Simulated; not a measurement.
# TaP (I4_1/amd): zero-pressure volume and bulk modulus with r²SCAN + rVV10

The task here is to estimate one member of a computed series from the others.

Computed with an electronic-structure code (DFT r²SCAN + rVV10, scalar-relativistic, plane waves, PAW, unless a step's input says otherwise).

1 further run of the same task is left out (set aside as unsound or not needed). Runs told in other sessions of the task aren't counted.

### The structure to begin with

Symmetry: I4_1/amd, No. 141, tetragonal system. Conventional cell: a = 3.495 Å, b = 3.495 Å, c = 10.340 Å, α = 90.00°, β = 90.00°, γ = 90.00°. Ta (site symmetry -4m2) has 4 P at 2.47 Å in its first shell of neighbours. Around P (site symmetry -4m2) lie 4 Ta at 2.47 Å.

Structure file:

```cif
data_structure
_symmetry_space_group_name_H-M 'I4_1/amd:1'
_symmetry_Int_Tables_number 141
_cell_length_a 3.4950
_cell_length_b 3.4950
_cell_length_c 10.3402
_cell_angle_alpha 90.000
_cell_angle_beta 90.000
_cell_angle_gamma 90.000
_cell_volume 126.30
loop_
_atom_site_label
_atom_site_type_symbol
_atom_site_symmetry_multiplicity
_atom_site_Wyckoff_symbol
_atom_site_fract_x
_atom_site_fract_y
_atom_site_fract_z
_atom_site_occupancy
Ta1 Ta 4 a 0.00000 0.00000 0.00000 1
P1 P 4 b 0.50000 0.50000 0.00000 1
```

An earlier run on this cell at PBE gave 2.07 GPa at 15.788 Å³/atom (10×10×10 mesh), no gap.

The first run:

input.yaml reads:

```yaml
crystal:
  lattice:
    - [-1.7474786266, 1.7474786266, 5.1700954201]
    - [1.7474786266, -1.7474786266, 5.1700954201]
    - [1.7474786266, 1.7474786266, -5.1700954201]
  atoms:
    - { symbol: Ta, position: [0.0, 0.0, 0.0] }
    - { symbol: Ta, position: [0.75, 0.25, 0.5] }
    - { symbol: P, position: [0.5, 0.5, 0.0] }
    - { symbol: P, position: [0.25, 0.75, 0.5] }
basis:
  ecutwfc: 500
  ecutrho_ratio: 4
kpoints:
  mp_grid: { grid: [10, 10, 10] }
hamiltonian:
  xc: r2scan
  dispersion: rvv10
scf:
  occupations: { method: gaussian, width: 0.05 }
output:
  forces: true
  stress: true
  eigenvalues: true
relax:
  f_tol: 0.02
  max_steps: 40
  cell: { stress_tol: 0.2, fix: [volume] }
```

The run is started by

```sh
$ dft run input.yaml --threads 4 --pin off --max-ram 8192MiB --backend cpu --events-out ev --progress --plain --runs-dir out
```

Steps of the session up to this table: At the given cell; Stepping to 15.703 Å³/atom; Volume × 0.98 of the new zero; Volume × 1.02 of the new zero; Volume × 0.96 of the new zero; Volume × 1.04 of the new zero.

One table of the session follows, with a row left open; its other results are not shown here.

It belongs to the step «Energy and pressure against volume». 

| volume (Å³/atom) | energy (meV/atom) | pressure (GPa) |
| --- | --- | --- |
| 15.075 | 14.26 | 7.54 |
| 15.389 | 3.45 | 3.57 |
| 15.703 | 0.00 | 0.06 |
| 16.018 | ? | ? |
| 16.332 | 11.72 | -5.74 |

Estimate the missing values for volume (Å³/atom) = 16.018.

Worked estimate for «energy (meV/atom)». A straight line through the neighbours (15.703, 0.00) and (16.332, 11.72) gives 0.00 + (11.72 − 0.00) × (16.018 − 15.703) / (16.332 − 15.703) = 5.87; a parabola fitted to 3 rows on both sides gives 2.76.

As computed: energy (meV/atom): 3.01; pressure (GPa): -3.03. In «energy (meV/atom)» the line misses by +2.86 and the parabola by -0.25.

Time and hardware: 7 of the runs behind this (inputs of 4 atoms) needed 11 to 24 s of wall time each (median 22 s), on 4 threads of Arm Neoverse V2. Of these: PBE fixed-volume relaxation, 11 s. The hosts were shared, and the program was a development build.
